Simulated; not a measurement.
## EuAl2Si2

Computed with an electronic-structure code (plane waves, PAW, 420 eV cutoff): PBE+U (U_eff = 6 eV on Eu 4f), scalar-relativistic, collinear spin, 8×8×4 k-mesh, Gaussian smearing of 0.05 eV; PAW files: the program's generated set soft_2.

```
Eu Al Si
1.0
     4.19959    0.00000    0.00000
    -2.09980    3.63695    0.00000
     0.00000    0.00000    7.22132
Eu Al Si
1 2 2
Cartesian
  0.0000 0.0000 0.0000
  0.0000 2.4246 4.5505
  2.0998 1.2123 2.6708
  0.0000 2.4246 1.9525
  2.0998 1.2123 5.2688
```

The chain of runs began from a measured cell (COD), expanded in volume.

Magnetic state: ferromagnetic, site spin moments Eu 6.88 μB.

The cell has space group P-3m1 (read at 0.01 Å). In it the stress is -0.02, -0.02, 0.00, 0.00, 0.00, 0.00 GPa and the largest force component 0.008 eV/Å. Each change below starts from this cell, without further relaxation. Stress is in GPa, positive in compression, in the order xx, yy, zz, yz, xz, xy; energies are counted from the cell above and are free energies with the smearing's entropy, which match forces and stress in a metal.

Q: One atom was moved along a Cartesian axis, and these forces appeared. Which atom, and about how far?
```tsv
atom	Fx (eV/Å)	Fy	Fz
Eu1	0.000	0.324	0.082
Al2	0.000	0.961	-0.166
Al3	0.000	0.010	0.041
Si4	0.000	-0.028	0.024
Si5	0.000	-1.267	0.020
```

A: Atom 5 (Si) is moved by 0.20 Å along y; the energy changes by 132.7 meV per cell.

Q: A single strain component, atoms carried along, gave the stress -1.03, -3.62, -0.76, -0.37, 0.00, 0.00. Which component, and about how large?

A: An engineering strain of 3 % in yy; the energy changes by 38.8 meV per cell.

Q: All atoms and the cell are disturbed at random:
```
CELL_PARAMETERS angstrom
4.23124 -0.00149 0.03927
-2.11691 3.60088 0.04186
0.06752 0.12211 7.27991
ATOMIC_POSITIONS crystal
Eu 0.01930 0.99405 0.00431
Al 0.31189 0.65410 0.62668
Al 0.63836 0.31589 0.37383
Si 0.35790 0.68405 0.27234
Si 0.67255 0.35191 0.72283
```
Give the energy change, the stress and the forces.

A: 200.0 meV per cell; stress 0.49, 1.07, 0.62, -0.93, -0.67, -0.01 GPa.
```tsv
atom	Fx (eV/Å)	Fy	Fz
Eu1	-0.220	0.174	-0.167
Al2	0.525	0.637	0.020
Al3	0.660	0.733	-0.012
Si4	-0.611	-0.867	-0.200
Si5	-0.354	-0.677	0.360
```

Scalar-relativistic only: spin–orbit splittings of the heavy atoms' levels are missing. The run wasn't fully tested for a lower electronic state. Site moments are of spin, integrated over atomic spheres. No antiparallel order was tried.

Timing: 4 timed runs behind this (inputs of 5 atoms) took 13 to 34 s of wall time each, on 4 threads of Arm Neoverse V2. Launch command: `dft run input.yaml --threads 4 --pin off --max-ram 7168MiB --backend cpu --events-out ev --progress --plain --runs-dir out`. The hosts were shared, so the times are rough. The program was a development build.
